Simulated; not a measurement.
## GeS2, one structure, two calculations

Cell: a COD entry, ions relaxed with PBE at fixed cell.

Space group Fdd2 (No. 43); a = 11.6600, b = 22.3400, c = 6.8600 Å.

| site | Wyckoff | site symmetry | x | y | z |
| --- | --- | --- | --- | --- | --- |
| Ge1 | 8a | ..2 | 0.0000 | 0.0000 | 0.9940 |
| Ge3 | 16b | 1 | 0.6230 | 0.8611 | 0.5126 |
| S7 | 16b | 1 | 0.5470 | 0.4246 | 0.7935 |
| S11 | 16b | 1 | 0.6629 | 0.5186 | 0.1576 |
| S15 | 16b | 1 | 0.5586 | 0.3718 | 0.3173 |

One atom of each set is listed; the run and its k-mesh use a cell of 18 atoms with edges of 11.68, 6.76, 12.60 Å.

First run. The numbers come from a DFT calculation (PBE, plane waves and PAW, scalar-relativistic, 420 eV cutoff, Γ-centred 6×6×6 k-points, Fermi–Dirac smearing 0.02 eV).

| site | V_zz (10²¹ V/m²) | η |
| --- | --- | --- |
| Ge1 | -2.23 | 0.04 |
| Ge3 | -1.51 | 0.24 |
| S7 | -18.94 | 0.41 |
| S11 | -20.2 | 0.42 |
| S15 | -19.29 | 0.36 |

Second run. The same atoms and settings, except that the functional is r2SCAN and the cutoff is 500 eV.

Q: What does the second run give?

A: 

| site | V_zz | η | change of V_zz |
| --- | --- | --- | --- |
| Ge1 | -2.25 | 0.12 | -0.02 |
| Ge3 | -1.52 | 0.35 | -0.01 |
| S7 | -18.90 | 0.42 | +0.04 |
| S11 | -19.96 | 0.43 | +0.27 |
| S15 | -19.22 | 0.37 | +0.07 |

The largest change of V_zz is on S11, from -20.2 to -19.96. In per cent, |V_zz| changes by +1 on Ge, -1 to 0 on S (all sites that start above 0.5).

The database positions were far from equilibrium, so the relaxed structure may not be the compound's real one.
For the second run: The largest force is 0.4 eV/Å, so the atoms aren't at the calculated equilibrium and relaxing them would move these values.

Of two timed runs behind this (inputs of 18 atoms), the shorter needed 99 s of wall time and the longer 3.2 min, on 4 threads of Intel Xeon Platinum 8488C (Sapphire Rapids). Launch command: `dft run input.yaml --threads 4 --pin off --max-ram 8192MiB --backend cpu --events-out ev --progress --plain --runs-dir out`. The hosts were shared, and the program was a development build.
